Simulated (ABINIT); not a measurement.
Crystal: LuH2.

```
CELL_PARAMETERS angstrom
0.00000 2.51650 2.51650
2.51650 0.00000 2.51650
2.51650 2.51650 0.00000
ATOMIC_POSITIONS crystal
Lu 0.00000 0.00000 0.00000
H 0.75000 0.75000 0.75000
H 0.25000 0.25000 0.25000
```

Base run:

- Program: ABINIT 10.8.3 (patched build)
- Functional: LDA
- Potentials or basis: JTH PAW LDA v2.0
- Cutoff: 816 eV
- k mesh: 9 × 9 × 9
- Occupations: fermi-dirac, width 0.05 eV
- Spin: no spin polarisation

Its results: band gap on the k mesh none (metal or under the smearing width); pressure -6.5 GPa.

After a change of settings the same cell gave: band gap on the k mesh none (metal or under the smearing width); pressure -6.9 GPa. Which change was it?
A. functional from LDA to WC; potentials or basis from JTH PAW LDA v2.0 to JTH PAW PBE v2.0
B. functional from LDA to PBEsol; potentials or basis from JTH PAW LDA v2.0 to PseudoDojo NC SR PBEsol v0.4.1 standard; cutoff from 816 eV to 1361 eV
C. functional from LDA to SOGGA; potentials or basis from JTH PAW LDA v2.0 to JTH PAW PBE v2.0
D. k mesh from 9 × 9 × 9 to 4 × 4 × 4

D.

Caveats: some runs use coarse meshes; spin-orbit coupling is left out, which moves the levels of the heavy elements (some runs).

Runs at the PBE level aren't shown here.

Wall-clock times with 3 atoms in the input: LDA single point (2 runs), 28 s to 3.1 min each; LDA band structure, 3.9 min; SOGGA band structure, 4.5 min; WC band structure, 5.1 min; PBEsol band structure, 5.6 min. They ran on one thread of Arm Neoverse V2. Launch command: `abinit run.abi > log 2>&1`. This isn't a like-for-like benchmark. The hosts were shared with other jobs, which can slow a run.
